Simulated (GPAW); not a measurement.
## TiNi in GPAW: the effect of starting spin order

TiNi:

```
Ni Ti
1.0
     2.98807    0.00000    0.00000
     0.00000    2.98807    0.00000
     0.00000    0.00000    2.98807
Ni Ti
1 1
Direct
  0.00000 0.00000 0.00000
  0.50000 0.50000 0.50000
```

The cell comes from a database or a generator and needn't be the stable form of this composition.

Alike in all runs:

```yaml
Program: GPAW 26.7.0
Task: single point
Functional: PBE
Potentials_or_basis: GPAW PAW data sets (gpaw-data 1.2.1)
Cutoff: 600 eV
Basis: pw
k_mesh: 7 × 7 × 7
Occupations: fermi-dirac, width 0.05 eV
Hubbard_terms: Ni d U = 4 eV, Ti d U = 6 eV
```

| starting spin order | energy over the lowest run (meV/atom) | pressure (GPa) | final net moment (μB) | final largest site moment (μB) |
| --- | --- | --- | --- | --- |
| non-magnetic | 305.0 | 9.7 | 0.00 | 0.00 |
| ferromagnetic | 0.0 | 24.8 | 2.00 | 1.14 |
| antiferromagnetic | 310.3 | 9.3 | -0.43 | 0.34 |
| ferrimagnetic | ? | ? | ? | ? |

**Question.** What does the run with starting spin order ferrimagnetic give?

**Answer.** Energy over the lowest run 271.6 meV/atom; pressure 13.3 GPa; final net moment -0.78 μB; final largest site moment 0.71 μB.

Caveats: the stock nickel data set gives pressures a few GPa off other programs; the U is typed as a test and isn't derived for this compound; U without spin polarisation on a metal has little footing (some runs).

Timing: 4 timed runs behind this (PBE+U single point; inputs of 2 atoms) took 19 s to 4.3 min of wall time each, on one thread of Arm Neoverse V1. The hosts were shared with other jobs.
